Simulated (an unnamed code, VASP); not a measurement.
This is a calculation of Fe for VASP 6.6.1.

INCAR

```
SYSTEM = Fe
PREC = Accurate
ENCUT = 550
EDIFF = 1E-7
ISMEAR = 0
SIGMA = 0.05
LREAL = .FALSE.
LASPH = .TRUE.
NELM = 120
ALGO = Fast
ISIF = 2
LWAVE = .FALSE.
LCHARG = .FALSE.
ISPIN = 2
MAGMOM = 3
LORBIT = 11
LMAXMIX = 4
GGA = PE
NBANDS = 14
```

The input KPOINTS:

```
regular mesh
0
G
  13 13 13
  0 0 0
```

The input POSCAR:

```
Fe
1.0
   -1.4430000000      1.4430000000      1.4430000000
    1.4430000000     -1.4430000000      1.4430000000
    1.4430000000      1.4430000000     -1.4430000000
Fe
1
Direct
    0.0000000000      0.0000000000      0.0000000000
```

Potentials or basis: VASP PAW PBE potentials, release 64 (Fe_GW).

Run with:

```console
$ cat potpaw_PBE.64/Fe_GW/POTCAR > POTCAR
$ mpirun -np 1 vasp_std > vasp.out
```

**Question.** Set up the same calculation for the unnamed code. Potentials there: unnamed-code PAW.

**Answer.** As run (the cutoff follows the program's own potentials):

The input input.yaml:

```yaml
crystal:
  lattice:
    - [-1.443, 1.443, 1.443]
    - [1.443, -1.443, 1.443]
    - [1.443, 1.443, -1.443]
  atoms:
    - { symbol: Fe, position: [0.0, 0.0, 0.0], spin: 3.0 }
hamiltonian:
  xc: pbe
  pseudopotentials: { kind: paw }
magnetization:
  spin_polarized: true
kpoints:
  mp_grid: { grid: [13, 13, 13] }
scf:
  occupations: { method: gaussian, width: 0.05 }
output:
  forces: true
  stress: true
  eigenvalues: true
```

Potentials or basis: unnamed-code PAW.

Run with:

```sh
$ dft run input.yaml --threads 2 --pin off --max-ram 5632MiB --backend cpu --events-out ev --progress --plain --runs-dir out
```

Both were run:

|  | VASP | unnamed code | unnamed code less VASP |
| --- | --- | --- | --- |
| gap on the k mesh at the Fermi level (eV) | none | none | - |
| pressure (GPa) | -10.0 | -9.5 | +0.52 |
| net moment per atom (μB) | 2.28 | 2.25 | -0.023 |
| size of the moment on the site where the two differ most (μB) | 2.27 | 2.31 | +0.048 |

Site moments also hang on the region over which each program counts them. A gap of «none» marks a metal or a gap that the smearing closes. The functional is the same, so the differences come from potentials, cutoffs and numerics. The two sets of potentials don't hold the same shells in valence.

Run times:

|  | VASP | unnamed code |
| --- | --- | --- |
| wall time | not given | 3 s |
| run on | 1 core | 2 threads |
| processor | Intel Xeon Platinum 8488C (Sapphire Rapids) | Intel Xeon at 2.7 GHz |
| launch command | `mpirun -np 1 vasp_std > vasp.out` | `dft run input.yaml --threads 2 --pin off --max-ram 5632MiB --backend cpu --events-out ev --progress --plain --runs-dir out` |

Each run was timed once on a shared host, so it is rough. A run may also have computed things that aren't shown. The unnamed code was a development build.
